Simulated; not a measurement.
## CsSc3F10: field gradients at two levels of theory

Cell: a computed structure from the Materials Project (it need not be an observed phase), atoms as given.

Space group Pmma (No. 51); a = 8.1268, b = 7.5930, c = 6.8306 Å.

| site | Wyckoff | site symmetry | x | y | z |
| --- | --- | --- | --- | --- | --- |
| Cs | 2f | mm2 | 0.7500 | 0.5000 | 0.5006 |
| Sc3 | 2c | .2/m. | 0.5000 | 0.0000 | 0.5000 |
| Sc5 | 4g | .2. | 0.5000 | 0.7301 | 0.0000 |
| F9 | 4j | .m. | 0.4987 | 0.5000 | 0.8281 |
| F13 | 2a | .2/m. | 0.5000 | 0.0000 | 0.0000 |
| F15 | 8l | 1 | 0.0068 | 0.1958 | 0.7001 |
| F19 | 4k | m.. | 0.7500 | 0.2765 | 0.9923 |
| F23 | 2e | mm2 | 0.7500 | 0.0000 | 0.5113 |

One atom of each set is listed.

First run. All values are calculated (DFT, PBE, plane waves and PAW, scalar-relativistic, 420 eV cutoff, Γ-centred 3×3×4 k-points, Fermi–Dirac smearing 0.02 eV), not measured.

```json
{"site": "Cs", "V_zz (10²¹ V/m²)": "5.53", "η": "0.69"}
{"site": "Sc3", "V_zz (10²¹ V/m²)": "-1.37", "η": "0.56"}
{"site": "Sc5", "V_zz (10²¹ V/m²)": "-1.56", "η": "0.50"}
{"site": "F9", "V_zz (10²¹ V/m²)": "3.56", "η": "0.03"}
{"site": "F13", "V_zz (10²¹ V/m²)": "7.94", "η": "0.61"}
{"site": "F15", "V_zz (10²¹ V/m²)": "5.73", "η": "0.31"}
{"site": "F19", "V_zz (10²¹ V/m²)": "6.03", "η": "0.17"}
{"site": "F23", "V_zz (10²¹ V/m²)": "5.91", "η": "0.11"}
```

Second run. The same atoms and settings, except that the functional is r2SCAN and the cutoff is 500 eV.

**Question.** Given the first result, estimate the second.

**Answer.** 

| site | V_zz | η | change of V_zz |
| --- | --- | --- | --- |
| Cs | 6.05 | 0.60 | +0.52 |
| Sc3 | -1.39 | 0.50 | -0.02 |
| Sc5 | -1.51 | 0.62 | +0.05 |
| F9 | 3.46 | 0.16 | -0.10 |
| F13 | 7.67 | 0.68 | -0.27 |
| F15 | 5.51 | 0.36 | -0.22 |
| F19 | 5.73 | 0.19 | -0.30 |
| F23 | 5.61 | 0.11 | -0.30 |

The largest change of V_zz is on Cs, from 5.53 to 6.05. In per cent, |V_zz| changes by +9 on Cs, -4 to +2 on Sc, -5 to -3 on F (all sites that start above 0.5).

Without spin–orbit coupling (the program notes it for Cs) the gradients can shift by some per cent, and by up to a factor of two, as the program warns.

Timing: of two timed runs behind this (inputs of 28 atoms), the shorter took 50 s of wall time and the longer 1.7 min, on one thread of Intel Xeon Platinum 8488C (Sapphire Rapids). Launch command: `dft run input.yaml --threads 1 --pin off --max-ram 2560MiB --backend cpu --events-out ev --progress --plain --runs-dir out`. The hosts were shared with other jobs. The program was a development build.
